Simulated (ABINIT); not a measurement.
Crystal: CaF2.

```
Ca F
1.0
     3.74957    0.00000    0.00000
     0.00000    3.74957    0.00000
     0.00000    0.00000    3.02289
Ca F
1 2
Direct
  0.00000 0.00000 0.50000
  0.50000 0.00000 0.00000
  0.00000 0.50000 0.00000
```

The cell comes from a database or a generator and needn't be the stable form of this composition.

Base run:

* Program: ABINIT 10.8.3 (patched build)
* Functional: PBE
* Potentials or basis: JTH PAW PBE v2.0
* Cutoff: 626 eV
* k mesh: 7 × 7 × 9
* Occupations: fermi-dirac, width 0.05 eV
* Spin: no spin polarisation

Its results: band gap on the k mesh 5.21 eV, indirect (least direct gap 5.75 eV); pressure -0.4 GPa.

Q: After a change of settings the same cell gave: band gap on the k mesh 5.10 eV, indirect (least direct gap 5.64 eV); pressure -4.0 GPa. Which change was it?
A. functional from PBE to PBEsol
B. functional from PBE to r2SCAN; cutoff from 626 eV to 762 eV; fine-grid cutoff from 1224.51 eV to 1360.57 eV
C. functional from PBE to LDA; potentials or basis from JTH PAW PBE v2.0 to JTH PAW LDA v2.0

A: A.

PBEsol binds more tightly than PBE, so the same cell stands under less pressure.

Caveats: an odd mesh through Γ misses points on the zone boundary, where band edges often lie (some runs); the PAW data sets were made with another functional, which shifts forces and pressure a little (some runs).

Wall times with 3 atoms in the input: PBE single point (2 runs), 10 to 40 s each on 1 to 4 threads or MPI ranks; LDA band structure, 40 s on one thread; PBEsol band structure, 50 s on one thread; r2SCAN band structure, 3.2 min on one thread. They ran on Arm Neoverse V1 or Intel Xeon Platinum 8488C (Sapphire Rapids). This isn't a like-for-like benchmark. The hosts were shared with other jobs.
